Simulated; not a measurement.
# I (Fmmm): a series of runs

The runs below take I through relaxation of cell and atoms, with r2SCAN.

All numbers are computed with an electronic-structure code; they aren't measurements. Logs are shortened: lines on timing, memory, paths and dates and some standing lists are left out, and cuts for length are marked.

### 1 The structure

Symmetry: Fmmm, No. 69, orthorhombic system. The conventional cell has a = 4.384 Å, b = 4.731 Å, c = 7.820 Å, α = 90.00°, β = 90.00°, γ = 90.00°. Around I (site symmetry mmm) lie 4 I at 3.23 Å.

### 2 Relaxation of cell and atoms, r2SCAN, target pressure 10 GPa, at which the enthalpy is minimised

Contents of input.yaml:

```yaml
crystal:
  lattice:
    - [0.0, 2.3656004428, 3.9098401324]
    - [2.1922454667, 0.0, 3.9098401324]
    - [2.1922454667, 2.3656004428, 0.0]
  atoms:
    - { symbol: I, position: [0.0, 0.0, 0.0] }
hamiltonian:
  xc: r2scan
  pseudopotentials: { kind: paw }
kpoints:
  mp_grid: { grid: [9, 9, 9] }
scf:
  occupations: { method: fermi_dirac, width: 0.05 }
output:
  forces: true
  stress: true
  eigenvalues: true
relax:
  f_tol: 0.01
  max_steps: 40
  cell: { stress_tol: 0.05, p_target: 10.0 }
```

Potentials or basis: built-in PAW.

On the command line:

```bash
$ dft run input.yaml --threads 2 --pin off --max-ram 5632MiB --backend cpu --events-out ev --progress --plain --runs-dir out
```

Output:

```text
Warning: RAYON_NUM_THREADS=2 ignored (pool sized by the plan → 2); use --threads N
Engine: dft, x86_64-unknown-linux-gnu
Pseudopotentials: kind: paw
Pseudopotential: I, paw, valence charge 17, recommended cutoff 500 eV (meta_gga), I.paw
Functional definition: r2SCAN
  parameter k0 = 0.174
  parameter k1 = 0.065
  parameter a1 = 4.9479
  exchange = r2scan_x(k0 = k0, k1 = k1, a1 = a1)
  correlation = r2scan_c
Crystal: 1 atoms, lattice volume = 40.553 Å³
Basis set: ecut = 500 eV, 1021 PW (Γ), exchange–correlation on 144×144×96 points (64 copies of the dense FFT grid, shifted against one another)
Bands: 13, of which v1, the nominal top of the filled ones, is band 9 counted from 1 (8 counted from 0)
Symmetry: 8 space group operations
Space group: Fmmm (ITA 69), of the structure as read, at distance tolerance 3.4e-5 Å
k-points: 125 of 729
Non-local potential: I, projectors of the file, l = 0: 2, l = 1: 2, l = 2: 2, l = 3: 2
PAW form: soft (Blöchl's): semilocal exchange-correlation on the pseudo side does not see the compensation charge
PAW frozen core: I, regenerated for the run's functional (the file was generated under x = pbe(κ = 0.804, μ = 0.2195149727645171), c = pbe(β = 0.06672455060314922))
PAW one-centre angular grid: I, 590 points (default); XC on 160 Gauss nodes
Initial density: superposition of atomic densities (neutral atoms: chi_scale 0, normalization atom), corrected by the library's trained network
Initial wavefunctions: pseudopotential atomic-orbital guess
Functional: x = r2scan, c = r2scan; τ floored in thin density (d = 2e-4 eV/Å³)
SCF iter   1: F=—  HF=-7527.866498 eV  |F-HF|=—  |Δ(HF+E_count)|=         —  Δρ=2.45e-3  dr2=2.47e-3  dr2_τ=4.84e-4  ethr=1.77e-3  ⟨swp⟩=6.2  Hψ=11097  notcnv=0
preconditioner: auto → Kerker (q_TF=auto, 2.360 Å⁻¹)  [metal: Δε(μ)=0.014 eV  Ē_g=13.912 eV  σ=0.050 eV  W_gap=0.07  n_scr=10 (ndim 8)  ℏωp=15.4 eV  f_vac=0.086  D(μ)=0.54/eV (n_scr^D=0)]
SCF iter   2: F=—  HF=-7527.867432 eV  |F-HF|=—  |Δ(HF+E_count)|=   9.34e-4  Δρ=1.51e-3  dr2=9.95e-4  dr2_τ=1.24e-5  ethr=1.45e-5  ⟨swp⟩=2.0  Hψ=3609  notcnv=0  defer=10
SCF iter   3: F=—  HF=-7527.867251 eV  |F-HF|=—  |Δ(HF+E_count)|=   1.81e-4  Δρ=2.32e-4  dr2=2.77e-5  dr2_τ=5.05e-7  ethr=5.85e-6  ⟨swp⟩=2.0  Hψ=3207  notcnv=0  defer=10
SCF iter   4: F=—  HF=-7527.867230 eV  |F-HF|=—  |Δ(HF+E_count)|=   2.10e-5  Δρ=1.29e-4  dr2=1.49e-5  dr2_τ=9.88e-8  ethr=1.63e-7  ⟨swp⟩=2.0  Hψ=2683  notcnv=0  defer=10
SCF iter   5: F=—  HF=-7527.867230 eV  |F-HF|=—  |Δ(HF+E_count)|=   6.10e-8  Δρ=6.77e-5  dr2=5.00e-6  dr2_τ=1.68e-8  ethr=8.77e-8  ⟨swp⟩=2.4  Hψ=2069  notcnv=0  defer=10
SCF iter   6: F=—  HF=-7527.867231 eV  |F-HF|=—  |Δ(HF+E_count)|=   1.80e-7  Δρ=2.95e-5  dr2=8.23e-7  dr2_τ=2.95e-9  ethr=2.94e-8  ⟨swp⟩=2.0  Hψ=1995  notcnv=0  defer=10
SCF iter   7: F=-7527.867230 eV  HF=-7527.867230 eV  |F-HF|=4.69e-8  |Δ(HF+E_count)|=   4.15e-8  Δρ=1.17e-5  dr2=8.63e-8  dr2_τ=2.67e-10  ethr=5.88e-10  ⟨swp⟩=4.5  Hψ=7589  notcnv=0
SCF 1 converged in 7 iterations: F = -7527.867230 eV  dr2 = 8.63e-8
relax step   1: F+E_penalty+E_count = -7527.86723041 eV  Δ(F+E_penalty+E_count) = +0.000e0 eV  max|allowed force component| = 0.000e0 eV/Å  Δτ_max = 0.0000 Å  P = +0.001 GPa  Ω = 40.553 Å³  (7 SCF iters, dr2 threshold 1.00e-7 eV, accepted)
Crystal: 1 atoms, lattice volume = 35.862 Å³
Basis set: ecut = 500 eV, 915 PW (Γ), exchange–correlation on 144×144×96 points (64 copies of the dense FFT grid, shifted against one another)
Initial density: handed on by an earlier stage of this run
Initial wavefunctions: those handed on with the density
iter 1 solved again at ethr=4.15e-6 eV; its pass at ethr=3.10e-3 eV (dr2=7.06e-4 eV) is discarded
SCF iter   1: F=—  HF=-7527.798072 eV  |F-HF|=—  |Δ(HF+E_count)|=         —  Δρ=1.57e-3  dr2=7.20e-4  dr2_τ=2.46e-2  ethr=4.15e-6  ⟨swp⟩=2.3  Hψ=14623  notcnv=0
preconditioner: auto → Kerker (q_TF=auto, 2.409 Å⁻¹)  [metal: Δε(μ)=0.024 eV  Ē_g=14.451 eV  σ=0.050 eV  W_gap=0.12  n_scr=10 (ndim 8)  ℏωp=16.4 eV  f_vac=0.006  D(μ)=0.38/eV (n_scr^D=0)]
SCF iter   2: F=—  HF=-7527.818871 eV  |F-HF|=—  |Δ(HF+E_count)|=   2.08e-2  Δρ=1.13e-3  dr2=5.18e-4  dr2_τ=8.92e-6  ethr=4.15e-6  ⟨swp⟩=3.1  Hψ=3887  notcnv=0
SCF iter   3: F=—  HF=-7527.819151 eV  |F-HF|=—  |Δ(HF+E_count)|=   2.80e-4  Δρ=5.54e-4  dr2=1.57e-4  dr2_τ=1.36e-6  ethr=3.05e-6  ⟨swp⟩=2.2  Hψ=1974  notcnv=0
SCF iter   4: F=—  HF=-7527.819184 eV  |F-HF|=—  |Δ(HF+E_count)|=   3.28e-5  Δρ=1.23e-4  dr2=3.09e-6  dr2_τ=2.08e-7  ethr=9.24e-7  ⟨swp⟩=2.0  Hψ=2066  notcnv=0
SCF iter   5: F=—  HF=-7527.819194 eV  |F-HF|=—  |Δ(HF+E_count)|=   9.62e-6  Δρ=3.86e-5  dr2=6.20e-7  dr2_τ=1.07e-8  ethr=1.82e-8  ⟨swp⟩=2.0  Hψ=2073  notcnv=0
SCF iter   6: F=—  HF=-7527.819194 eV  |F-HF|=—  |Δ(HF+E_count)|=   4.20e-7  Δρ=1.80e-5  dr2=1.48e-7  dr2_τ=4.21e-9  ethr=3.65e-9  ⟨swp⟩=3.0  Hψ=2660  notcnv=0
SCF iter   7: F=-7527.819194 eV  HF=-7527.819194 eV  |F-HF|=4.12e-9  |Δ(HF+E_count)|=   1.34e-7  Δρ=4.15e-6  dr2=1.21e-8  dr2_τ=2.00e-10  ethr=5.88e-10  ⟨swp⟩=5.9  Hψ=7739  notcnv=0
SCF 2 converged in 7 iterations: F = -7527.819194 eV  dr2 = 1.21e-8
[... 73 lines left out ...]
SCF iter   2: F=—  HF=-7527.638819 eV  |F-HF|=—  |Δ(HF+E_count)|=   9.19e-5  Δρ=9.96e-5  dr2=2.66e-6  dr2_τ=3.49e-8  ethr=3.95e-8  ⟨swp⟩=2.3  Hψ=2408  notcnv=0
SCF iter   3: F=—  HF=-7527.638818 eV  |F-HF|=—  |Δ(HF+E_count)|=   5.68e-7  Δρ=1.78e-5  dr2=1.09e-7  dr2_τ=7.96e-9  ethr=1.57e-8  ⟨swp⟩=2.0  Hψ=2053  notcnv=0
SCF iter   4: F=-7527.638819 eV  HF=-7527.638819 eV  |F-HF|=4.13e-8  |Δ(HF+E_count)|=   3.36e-7  Δρ=9.73e-6  dr2=2.76e-8  dr2_τ=7.27e-10  ethr=5.88e-10  ⟨swp⟩=6.7  Hψ=8214  notcnv=0
SCF 9 converged in 4 iterations: F = -7527.638819 eV  dr2 = 2.76e-8
relax step   9: F+E_penalty+E_count = -7527.63881861 eV  Δ(F+E_penalty+E_count) = +7.155e-3 eV  max|allowed force component| = 0.000e0 eV/Å  Δτ_max = 0.0000 Å  P = +9.972 GPa  Ω = 29.720 Å³  energy of the carried Pulay correction = +1.759e-3 eV  (4 SCF iters, dr2 threshold 1.00e-7 eV, accepted)
Basis set: ecut = 500 eV, 767 PW (Γ), exchange–correlation on 120×120×96 points (64 copies of the dense FFT grid, shifted against one another)
Initial wavefunctions: pseudopotential atomic-orbital guess (no wavefunctions were taken with the density)
iter 1 solved again at ethr=2.86e-7 eV; its pass at ethr=3.10e-3 eV (dr2=4.87e-5 eV) is discarded
SCF iter   1: F=—  HF=-7527.637848 eV  |F-HF|=—  |Δ(HF+E_count)|=         —  Δρ=2.64e-4  dr2=1.50e-6  dr2_τ=6.48e-6  ethr=2.86e-7  ⟨swp⟩=3.0  Hψ=15270  notcnv=0
preconditioner: auto → Kerker (q_TF=auto, 2.486 Å⁻¹)  [metal: Δε(μ)=0.090 eV  Ē_g=15.127 eV  σ=0.050 eV  W_gap=0.42  n_scr=10 (ndim 8)  ℏωp=18.0 eV  f_vac=0.000  D(μ)=0.44/eV (n_scr^D=0)]
SCF iter   2: F=—  HF=-7527.637856 eV  |F-HF|=—  |Δ(HF+E_count)|=   8.41e-6  Δρ=1.38e-4  dr2=4.16e-7  dr2_τ=3.16e-7  ethr=8.80e-9  ⟨swp⟩=2.1  Hψ=2021  notcnv=0
SCF iter   3: F=—  HF=-7527.637859 eV  |F-HF|=—  |Δ(HF+E_count)|=   2.69e-6  Δρ=4.79e-6  dr2=6.01e-9  dr2_τ=3.63e-10  ethr=2.45e-9  ⟨swp⟩=2.0  Hψ=2078  notcnv=0
SCF iter   4: F=—  HF=-7527.637859 eV  |F-HF|=—  |Δ(HF+E_count)|=   2.88e-9  Δρ=1.62e-6  dr2=1.11e-9  dr2_τ=1.84e-11  ethr=3.54e-11  ⟨swp⟩=2.3  Hψ=2605  notcnv=0
SCF iter   5: F=—  HF=-7527.637859 eV  |F-HF|=—  |Δ(HF+E_count)|=  8.73e-11  Δρ=6.94e-7  dr2=1.50e-10  dr2_τ=7.08e-12  ethr=6.53e-12  ⟨swp⟩=2.1  Hψ=1969  notcnv=0
SCF iter   6: F=—  HF=-7527.637859 eV  |F-HF|=—  |Δ(HF+E_count)|=  8.19e-11  Δρ=3.35e-7  dr2=1.64e-11  dr2_τ=1.16e-12  ethr=1.00e-12  ⟨swp⟩=2.1  Hψ=2118  notcnv=0
SCF iter   7: F=-7527.637859 eV  HF=-7527.637859 eV  |F-HF|=9.09e-13  |Δ(HF+E_count)|=  2.82e-11  Δρ=6.61e-8  dr2=9.67e-13  dr2_τ=3.53e-14  ethr=1.00e-12  ⟨swp⟩=6.2  Hψ=6546  notcnv=0
SCF 10 converged in 7 iterations: F = -7527.637859 eV  dr2 = 9.67e-13
relax step  10: F+E_penalty+E_count = -7527.63785911 eV  Δ(F+E_penalty+E_count) = +9.595e-4 eV  max|allowed force component| = 0.000e0 eV/Å  Δτ_max = 0.0000 Å  P = +9.955 GPa  Ω = 29.720 Å³  stress off target by 4.96e-2 GPa  SCF on the basis re-selected at this cell (its energy is not comparable with the rows above)  (7 SCF iters)
basis re-selected at this cell: Δ(F+E_penalty+E_count) = +9.595e-4 eV, ΔP = -0.016 GPa vs the last step (what re-selecting the basis moved, of the pressure what is left beyond the Pulay correction that the steps carried, after the strain that the cell walked since its last selection, with what the two solves' SCF thresholds leave and, on support functions, any second-order correction that the steps lacked; it is no measure of the basis error at this ecutwfc). The dense FFT grid was sized anew with the basis: this SCF ran on 30×30×24 points, the steps before it on 36×36×24, so part of this shift can come from that change (see relax.cell in the input reference). This SCF's stress stands 4.96e-2 GPa from its target on what of the cell is left free (relax.cell.stress_tol is 5.00e-2 GPa) and its largest allowed force component is 0.00e0 eV/Å (relax.f_tol is 1.00e-2 eV/Å): within both
SCF converged after 7 iterations
Free energy (F): -7527.637859 eV
Harris-Foulkes:  -7527.637859 eV  (|F-HF|=9.09e-13)
Internal energy: -7527.634286 eV  (E = F + TS)
E sigma→0 (E₀):  -7527.636072 eV
Entropy (-TS):   -0.003574 eV (-3.574 meV/atom)
Fermi energy:    10.425083 eV
--- Per-component energies (eV) ---
  E_band       = -333.624234
  E_kinetic    = 190.633394
  E_local      = -1612.375219  (includes V_loc(G=0)·N_el)
  E_nonlocal   = -92.206038
  E_hartree    = 868.247540
  E_xc         = -121.891260
  E_vxc        = -141.005697  (∫ρ·V_xc dr)
  E_paw        = -4836.350516  (= ΣΔE_a)
  E_vpaw       = -423.245285  (= ΣTr[D̂ρ^β])
  E_aug_tail   = -0.000028  (compensation charges beyond the density's cutoff)
  E_vtau       = 8.079582  (kinetic-family band-sum trace: ∫τ·v_τ [+ j·A + Jᵃ·Aᵃ] dr)
  E_ewald      = -1923.765211
  E_core_change = 0.073053  (= ΣΔE_core)
  E_smearing   = -0.003574  (= −TS)
  E_closure    = 0.000000  (closes the sum)
  Σ components = -7527.637859   (vs F -7527.637859, Δ=0.00e0)
--- Forces (eV/Å), atoms counted from 1 ---
  atom   1  I      0.00000000     0.00000000     0.00000000
  max |Σ_I F_I| component: 9.86e-32 eV/Å
--- Stress (GPa, compression-positive) ---
        9.957886      -0.000000      -0.000000
       -0.000000       9.958187      -0.000000
       -0.000000      -0.000000       9.950373
  P = ⅓ Tr σ = 9.9555 GPa (99.555 kbar)
--- Band table (eV; the first three rows and the last of 125) ---
  k-point 0: bands = ["-36.4313", "-36.3807", "-36.1831", "-36.1830", "-36.1351", "-5.5605", "9.4475", "11.8492", "11.8493", "17.1323", "18.4844", "20.6087", "22.7127"]
  k-point 1: bands = ["-36.4268", "-36.3821", "-36.1844", "-36.1828", "-36.1333", "-5.3622", "9.2016", "10.4577", "11.9334", "17.5483", "19.1250", "20.2716", "21.6233"]
  k-point 2: bands = ["-36.4155", "-36.3858", "-36.1880", "-36.1820", "-36.1284", "-4.7940", "7.6241", "9.0131", "12.1620", "17.1986", "19.5639", "20.1236", "23.7425"]
  k-point 124: bands = ["-36.4274", "-36.3817", "-36.1816", "-36.1799", "-36.1321", "-4.2208", "4.2736", "9.3522", "10.9658", "17.3098", "19.0351", "25.6230", "28.7445"]
--- Relaxed structure (9 steps of the walk, 9 accepted, 1 SCFs on fresh bases) ---
  F+E_penalty+E_count = -7527.63785911 eV   max|allowed force component| = 0.000e0 eV/Å   (the final SCF, on the basis selected at the relaxed cell)
  cell:  # Å, volume = 29.7199 Å³
    - [6.501564283210197e-32, 2.177263300719601, 3.134653398715409]
    - [2.1772962701726515, -6.031111327616167e-17, 3.134653398715409]
    - [2.1772962701726515, 2.177263300719601, -3.649049358554512e-17]
  atoms:
    - { symbol: I, position: [0.0, 0.0, 0.0] }
```

Wall time 47 s (2 threads of Intel Xeon Platinum 8259CL at 2.50GHz (Skylake/Cascade Lake), shared host); peak memory 0.59 GiB.

Results:

- Free energy: -7527.6379 eV
- Relaxed volume: 29.72 Å³/atom
- Relaxed cell: a = 3.817 Å, b = 3.817 Å, c = 3.079 Å, α = 66.21°, β = 66.21°, γ = 47.58°
- Space group after relaxing (to 0.05 Å): I4/mmm (No. 139)
- Energy change on relaxing (the enthalpy is what falls): +229.4 meV/atom
- Ionic steps: 10
- Pressure after relaxing: 10.0 GPa
- Band gap on the k mesh: none (metal or under the smearing width)

Step by step:
```tsv
step	energy change (eV)	largest force (eV/Å)	volume (Å³)
1	0.0000	0.0000	40.55
2	0.0480	0.0000	35.86
3	0.1108	0.0000	33.13
4	0.1619	0.0000	31.29
5	0.2398	0.0000	29.62
6	0.2360	0.0000	29.66
7	0.2306	0.0000	29.70
8	0.2213	0.0000	29.84
9	0.2284	0.0000	29.72
10	0.2294	0.0000	29.72
```

Final structure:
```
I
1.0
     0.00000    2.17726    3.13465
     2.17730    0.00000    3.13465
     2.17730    2.17726    0.00000
I
1
Direct
  0.00000 0.00000 0.00000
```

Caveat: the volume moved by over 15 %; the plane-wave basis is chosen anew once the cell has moved, so the energies of steps on either side of that aren't comparable; an odd number of electrons without spin polarisation forces a metal; a magnetic or distorted state may lie lower; the PAW data sets come from PBE, with cores solved anew for the run's functional, which leaves a small shift of forces and pressure.

### 3 Relaxation of cell and atoms, r2SCAN, target pressure 20 GPa, at which the enthalpy is minimised

Edit input.yaml of step 2 so:

```diff
@@ -21,2 +21,2 @@
   max_steps: 40
-  cell: { stress_tol: 0.05, p_target: 10.0 }
+  cell: { stress_tol: 0.05, p_target: 20.0 }
```

Potentials or basis: built-in PAW.

On the command line:

```bash
$ dft run input.yaml --threads 2 --pin off --max-ram 5632MiB --backend cpu --events-out ev --progress --plain --runs-dir out
```

Wall time 56 s (2 threads of Intel Xeon Platinum 8259CL at 2.50GHz (Skylake/Cascade Lake), shared host); peak memory 0.58 GiB.

It converged, with:

* Free energy: -7527.3267 eV
* Relaxed volume: 26.27 Å³/atom
* Relaxed cell: a = 3.632 Å, b = 3.586 Å, c = 3.001 Å, α = 66.23°, β = 64.65°, γ = 49.13°
* Space group after relaxing (to 0.05 Å): Fmmm (No. 69)
* Energy change on relaxing (the enthalpy is what falls): +540.5 meV/atom
* Ionic steps: 9
* Pressure after relaxing: 20.0 GPa
* Band gap on the k mesh: none (metal or under the smearing width)

Step by step:
```tsv
step	energy change (eV)	largest force (eV/Å)	volume (Å³)
1	0.0000	0.0000	40.55
2	0.0638	0.0000	35.46
3	0.1904	0.0000	31.96
4	0.3010	0.0000	29.61
5	0.4069	0.0000	27.81
6	0.5181	0.0000	26.46
7	0.5438	0.0000	26.24
8	0.5393	0.0000	26.27
9	0.5405	0.0000	26.27
```

Final structure:
```xyz
1
Lattice="0.0000 2.1603 2.9196 2.0828 0.0000 2.9196 2.0828 2.1603 0.0000" Properties=species:S:1:pos:R:3 pbc="T T T"
I     0.0000    0.0000    0.0000
```

Levels at points of the mesh, in eV from the Fermi level:
```csv
k point,band 5,band 6,band 7,band 8,band 9,band 10,band 11,band 12,band 13
"(0.00, 0.00, 0.00)",-46.81,-16.96,-0.40,1.70,1.88,7.57,8.16,11.01,11.99
```

Caveat: the volume moved by over 15 %; the plane-wave basis is chosen anew once the cell has moved, so the energies of steps on either side of that aren't comparable; an odd number of electrons without spin polarisation forces a metal; a magnetic or distorted state may lie lower; the PAW data sets come from PBE, with cores solved anew for the run's functional, which leaves a small shift of forces and pressure.

### 4 Relaxation of cell and atoms, r2SCAN, target pressure 30 GPa, at which the enthalpy is minimised

Edit input.yaml of step 3 so:

```diff
@@ -21,2 +21,2 @@
   max_steps: 40
-  cell: { stress_tol: 0.05, p_target: 20.0 }
+  cell: { stress_tol: 0.05, p_target: 30.0 }
```

On the command line:

```bash
$ dft run input.yaml --threads 2 --pin off --max-ram 5632MiB --backend cpu --events-out ev --progress --plain --runs-dir out
```

Run time: 58 s. Hardware: 2 threads of Intel Xeon Platinum 8259CL at 2.50GHz (Skylake/Cascade Lake), shared host; peak memory 0.59 GiB.

Results (log left out):

```yaml
Free_energy: -7526.9943 eV
Relaxed_volume: 24.12 Å³/atom
Relaxed_cell: a = 3.484 Å, b = 3.455 Å, c = 2.950 Å, α = 65.35°, β = 64.34°, γ = 50.32°
Space_group_after_relaxing_to_0.05_Å: Fmmm (No. 69)
Energy_change_on_relaxing_the_enthalpy_is_what_falls: +873.0 meV/atom
Ionic_steps: 11
Pressure_after_relaxing: 30.0 GPa
Band_gap_on_the_k_mesh: none (metal or under the smearing width)
```

The path:
```tsv
step	energy change (eV)	largest force (eV/Å)	volume (Å³)
1	0.0000	0.0000	40.55
2	0.0710	0.0000	35.29
3	0.2434	0.0000	31.38
4	0.4183	0.0000	28.68
5	0.5704	0.0000	26.69
6	0.7156	0.0000	25.18
7	0.8039	0.0000	24.50
8	0.8759	0.0000	24.10
9	0.8725	0.0000	24.12
10	0.8716	0.0000	24.12
11	0.8730	0.0000	24.12
```

Final structure:
```
I
1.0
     0.00000    2.10987    2.77252
     2.06205    0.00000    2.77252
     2.06205    2.10987    0.00000
I
1
Direct
  0.00000 0.00000 0.00000
```

Levels at points of the mesh, in eV from the Fermi level:
```
           k point  band 5  band 6  band 7  band 8  band 9  band 10  band 11  band 12  band 13
(0.00, 0.00, 0.00)  -46.97  -17.70    0.20    2.07    2.18     8.30     8.42    11.75    11.87
```

Caveat: the volume moved by over 15 %; the plane-wave basis is chosen anew once the cell has moved, so the energies of steps on either side of that aren't comparable; an odd number of electrons without spin polarisation forces a metal; a magnetic or distorted state may lie lower; the PAW data sets come from PBE, with cores solved anew for the run's functional, which leaves a small shift of forces and pressure.

### 5 The runs side by side

| cell | target pressure (GPa) | gap on the mesh (eV) | pressure (GPa) |
| --- | --- | --- | --- |
| relaxed to 10 GPa | 10 | none | 10.0 |
| relaxed to 20 GPa | 20 | none | 20.0 |
| relaxed to 30 GPa | 30 | none | 30.0 |

Alike in all rows: task relaxation of cell and atoms; level r2SCAN; potentials or basis built-in PAW; no spin polarisation; k mesh 9 × 9 × 9; cutoff (eV) 500; smearing fermi-dirac 0.05 eV.

Caveats: the volume moved by over 15 %; the plane-wave basis is chosen anew once the cell has moved, so the energies of steps on either side of that aren't comparable; an odd number of electrons without spin polarisation forces a metal; a magnetic or distorted state may lie lower; the PAW data sets come from PBE, with cores solved anew for the run's functional, which leaves a small shift of forces and pressure.

Absolute energies hang on the potentials; compare differences alone.
